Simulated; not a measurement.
# Hf2N2O: two-dimensional strain map

All numbers below come from DFT PBEsol, scalar-relativistic, plane waves, PAW. Settings: plane waves to 420 eV, k-mesh 8×8×4 (Γ-centred), Gaussian smearing 0.05 eV. Spin–orbit coupling is left out, which matters for the heavy elements here. No spin polarisation. Energies are free energies at this smearing, counted from the undisturbed cell; pressure is positive in compression.

The undisturbed cell (relaxed at this level; it needn't be the usual structure):

```
Hf N O
1.0
     4.25843    0.00000   -0.01617
     0.00000    3.40227    0.00000
    -1.55598    0.00000    8.43514
Hf N O
4 4 2
Direct
  0.20986 0.75000 0.89403
  0.37901 0.75000 0.32802
  0.62099 0.25000 0.67198
  0.79014 0.25000 0.10597
  0.16659 0.25000 0.75035
  0.28565 0.25000 0.09760
  0.71435 0.75000 0.90240
  0.83341 0.75000 0.24965
  0.68831 0.75000 0.56100
  0.31169 0.25000 0.43900
```

The cell is strained by p along both x and y and by q along z, fractional coordinates fixed. Points are written (p, q).

Energy above the undisturbed cell in meV/atom (a dash: not computed):

| p \ q | -0.050 | -0.025 | 0.000 | 0.025 | 0.050 |
| --- | --- | --- | --- | --- | --- |
| -0.050 | 242.4 | 181.9 | 141.6 | 118.8 | 110.9 |
| -0.025 | 97.7 | – | 33.3 | – | 34.3 |
| 0.000 | 34.0 | 8.1 | 0.0 | 7.2 | 27.4 |
| 0.025 | 37.8 | – | 29.2 | – | 78.4 |
| 0.050 | 97.6 | 95.8 | 110.0 | – | 177.1 |

Pressure in GPa:

```csv
p \ q,-0.050,-0.025,0.000,0.025,0.050
-0.050,50.8,41.7,33.7,26.7,20.5
-0.025,28.8,–,14.9,–,4.3
0.000,11.4,5.3,0.0,-4.6,-8.5
0.025,-2.3,–,-11.6,–,-18.4
0.050,-13.1,-17.2,-20.6,–,-26.0
```

Gap on the k-mesh in eV:

```csv
p \ q,-0.050,-0.025,0.000,0.025,0.050
-0.050,0.78,0.75,0.73,0.73,0.74
-0.025,0.98,–,0.92,–,0.91
0.000,1.14,1.10,1.07,1.05,1.05
0.025,1.14,–,1.19,–,1.15
0.050,1.06,1.13,1.20,–,1.22
```

Time and hardware: 20 of the runs behind this (PBEsol single point; inputs of 10 atoms) took 14 to 30 s of wall time each (median 15 s), on 2 threads of Intel Xeon 6975P-C (Granite Rapids) or Intel Xeon Platinum 8488C (Sapphire Rapids). Launch command: `dft run input.yaml --threads 2 --pin off --max-ram 5120MiB --backend cpu --events-out ev --progress --plain --runs-dir out`. The hosts were shared with other jobs. The program was a development build.
